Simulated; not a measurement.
GdS under changes of volume

One of the cells (21.849 Å³/atom); the others are scaled copies at fixed shape and fractional positions:

```
CELL_PARAMETERS angstrom
0.00000 2.79560 2.79560
2.79560 0.00000 2.79560
2.79560 2.79560 0.00000
ATOMIC_POSITIONS crystal
Gd 0.00000 0.00000 0.00000
S 0.50000 0.50000 0.50000
```

The cell comes from a database or a generator and needn't be the stable form of this composition.

| Item | Value |
| --- | --- |
| Program | unnamed code |
| Functional | PBE |
| Potentials or basis | built-in PAW |
| Cutoff | 420 eV (not typed: the program's choice for these potentials) |
| k mesh | 8 × 8 × 8 |
| Occupations | fermi-dirac, width 0.05 eV |
| Spin | collinear spin, ferromagnetic start |
| Starting moments | [7.0, 0.0] μB |

| volume (Å³/atom) | energy over the lowest point (meV/atom) | pressure (GPa) |
| --- | --- | --- |
| 20.538 | 30.21 | 7.0 |
| 20.975 | 14.47 | 4.7 |
| 21.412 | 4.61 | 2.7 |
| 21.849 | 0.00 | 0.9 |
| 22.286 | 0.10 | -0.8 |
| 22.723 | 4.43 | -2.2 |
| 23.160 | ? | ? |

Q: What does the run at 23.160 Å³/atom give?

A: Energy over the lowest point 12.55 meV/atom; pressure -3.5 GPa.

Worked out: A Birch-Murnaghan fit of order 3 (a polynomial in V^(-2/3)) to the other rows has its minimum at 22.06 Å³/atom with B0 = V·E''(V) = 83 GPa and B' = 4.5. It gives 12.54 meV/atom at 23.160 Å³/atom, against the run's 12.55, and -dE/dV = -3.6 GPa, against -3.5.

Energies are extrapolated to zero smearing.

Caveats: a cell with one magnetic atom can't hold antiferromagnetic order, which such compounds often take; without U or exact exchange the f levels are misplaced, which can shift volumes.

Time and hardware: 7 timed runs behind this (PBE single point; inputs of 2 atoms) needed 1.5 to 1.8 s of wall time each (median 1.7 s), on 2 threads of Intel Xeon 6975P-C (Granite Rapids). Launch command: `dft run input.yaml --threads 2 --pin off --max-ram 5120MiB --backend cpu --events-out ev --progress --plain --runs-dir out`. The hosts were shared, and the program was a development build.
